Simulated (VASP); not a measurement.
Runs of VASP 6.6.1 on TiH2. The structure is tetragonal, space group I4/mmm (No. 139). The conventional cell has a = 3.202 Å, b = 3.202 Å, c = 4.168 Å, α = 90.00°, β = 90.00°, γ = 90.00°. Around Ti (site symmetry 4/mmm) lie 8 H at 1.91 Å. Around H (site symmetry -4m2) lie 4 Ti at 1.91 Å and 2 H at 2.08 Å. The cell comes from a database or a generator and needn't be the stable form of this composition.

```csv
task,level,potentials or basis,cell,k mesh,cutoff (eV),mesh quality,gap on the mesh (eV),pressure (GPa),relaxed volume (Å³/atom)
relaxation of cell and atoms,PBE+D3(BJ),"VASP PAW PBE potentials, release 64 (Ti_sv, H)",relaxed,18 × 18 × 18,600,not flagged,none,0.0,6.87
relaxation of cell and atoms,PBEsol,"VASP PAW PBE potentials, release 64 (Ti, H)",relaxed,18 × 18 × 18,580,not flagged,none,0.0,7.00
relaxation of cell and atoms,LDA,"VASP PAW LDA potentials, release 64 (Ti_sv, H)",relaxed,18 × 18 × 18,600,not flagged,none,0.0,6.81
single point,PBEsol,"VASP PAW PBE potentials, release 64 (Ti_sv, H)",as given,18 × 18 × 18,520,not flagged,none,-3.4,-
relaxation of cell and atoms,PBEsol,"VASP PAW PBE potentials, release 64 (Ti_sv, H)",relaxed,18 × 18 × 18,600,not flagged,none,0.0,6.96
relaxation of cell and atoms,PBEsol,"VASP PAW PBE potentials, release 64 (Ti_sv, H)",relaxed,6 × 6 × 6,600,coarse,none,0.0,(a)
relaxation of cell and atoms,RPBE,"VASP PAW PBE potentials, release 64 (Ti_sv, H)",relaxed,18 × 18 × 18,600,not flagged,none,0.0,(b)
relaxation of cell and atoms,PBE,"VASP PAW PBE potentials, release 64 (Ti_sv, H)",relaxed,18 × 18 × 18,600,not flagged,none,0.0,7.19
```

Alike in all rows: no spin polarisation; smearing gaussian 0.1 eV.

Question: Fill in the values left out.

Answer: (a) 6.98; (b) 7.35.

Caveats: some runs use coarse meshes; the PAW data sets were made with another functional, which shifts forces and pressure a little (some runs); pairwise dispersion overbinds metals, which lowers pressure and volume (some runs).

A gap of «none» marks a metal or a gap under the smearing width.

The runs don't all hold the same shells in valence.

Wall times with 3 atoms in the input: PBEsol single point, 97 s; PBEsol cell relaxation (3 runs), 93 s to 6.7 min each; LDA cell relaxation, 7.6 min; PBE+D3(BJ) cell relaxation, 9.7 min; PBE cell relaxation, 11 min; RPBE cell relaxation, 13 min. They ran on one MPI rank of Intel Xeon Platinum 8259CL (Skylake/Cascade Lake). Launch command: `mpirun -np 1 vasp_std > vasp.out`. This isn't a like-for-like benchmark. The hosts were shared, so the times are rough.
